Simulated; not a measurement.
## Property card for VSb2

Level of theory: DFT PBEsol, scalar-relativistic, plane waves, PAW.

Plane waves to 420 eV, a k mesh through Γ of 8×8×8 on the computed 6-atom cell and Gaussian smearing (0.10 eV); no spin polarisation.

The structure is relaxed at this level of theory with its symmetry kept.

```xyz
6
Lattice="-3.2576 3.2576 2.7551 3.2576 -3.2576 2.7551 3.2576 3.2576 -2.7551" Properties=species:S:1:pos:R:3 pbc="T T T"
V     0.0000    0.0000    1.3776
V     0.0000    0.0000    4.1327
Sb    1.0242    4.2818    0.0000
Sb    2.2334    1.0242    0.0000
Sb    2.2334   -1.0242    2.7551
Sb    1.0242    2.2334    2.7551
```

* Space group: I4/mcm (No. 140)
* Volume per atom: 19.49 Å³
* Formation energy from the elements' standard states (uncorrected): -0.129 eV/atom
* Kohn–Sham band gap: none (metal)
* Density of states at the Fermi level: 5.72 states/eV per cell
* Löwdin character within 0.5 eV of the Fermi level: V 3d 71 %, Sb 5p 19 %
* Bulk modulus: 114 GPa
* Its pressure derivative: 4.7
* Bader charges (e): V (2 in the cell) 0.65, Sb (4 in the cell) -0.32

Spin-orbit coupling is left out, which matters for the bands of heavy elements.

A ferromagnetic start lost its moments in a first run, so spin was left out; other magnetic orders weren't tried.

Time and hardware: 8 of the runs behind this took 1.5 s to 6.1 min of wall time each (median 1.7 min), on 1 to 4 threads of Arm Neoverse V1 or Arm Neoverse V2 (where recorded). Some hosts were shared, and the program was a development build.
